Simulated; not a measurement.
# One input, then a changed one: Li₂S

First run: DFT, LDA, PAW with the program's default frozen-core files, scalar-relativistic.

Command: `dft run input.yaml --threads 1 --pin off --max-ram 3072MiB --backend cpu --events-out ev --progress --plain --runs-dir out` It took 1.2 s on 1 thread of Arm Neoverse V2, on a shared host, peak memory 0.29 GiB.

```yaml
crystal:
  lattice:
    - [0.0, 2.8445, 2.8445]
    - [2.8445, 0.0, 2.8445]
    - [2.8445, 2.8445, 0.0]
  atoms:
    - { symbol: Li, position: [0.25, 0.25, 0.25] }
    - { symbol: Li, position: [0.75, 0.75, 0.75] }
    - { symbol: S, position: [0.0, 0.0, 0.0] }
kpoints:
  mp_grid: { grid: [7, 7, 7] }
scf:
  occupations: { method: fermi_dirac, width: 0.03 }
hamiltonian:
  xc: lda
  pseudopotentials: { kind: paw }
output:
  forces: true
  stress: true
  eigenvalues: true
  efg: { contact_densities: true }
  populations: true
```

The cell is entry 1537944 of the Crystallography Open Database, unrelaxed; the entry departs somewhat from later or room-temperature determinations.

This run: the undistorted cell.

It converges in 6 SCF iterations at a pressure of -2.64 GPa, cutoff 420 eV.

The input is then changed:

```diff
   atoms:
-    - { symbol: Li, position: [0.25, 0.25, 0.25] }
-    - { symbol: Li, position: [0.75, 0.75, 0.75] }
-    - { symbol: S, position: [0.0, 0.0, 0.0] }
+    - { symbol: Li, position: [0.235, 0.235, 0.235], spin: 1.0 }
+    - { symbol: Li, position: [0.75, 0.75, 0.75], spin: -2.0 }
+    - { symbol: S, position: [0.015, 0.015, 0.015], spin: 4.0 }
 kpoints:
 scf:
-  occupations: { method: fermi_dirac, width: 0.03 }
+  occupations: { method: methfessel_paxton, width: 0.3 }
 hamiltonian:
   populations: true
+accuracy: low
+magnetization:
+  spin_polarized: true
```

Q: What does the second run give?

A: It converges in 13 SCF iterations at a pressure of -1.26 GPa, largest force 1.175 eV/Å, cell moment 0.00 μB, cutoff 420 eV. More than one line changes, and not each need have an effect. Some of the changed settings are coarser than converged work would use.
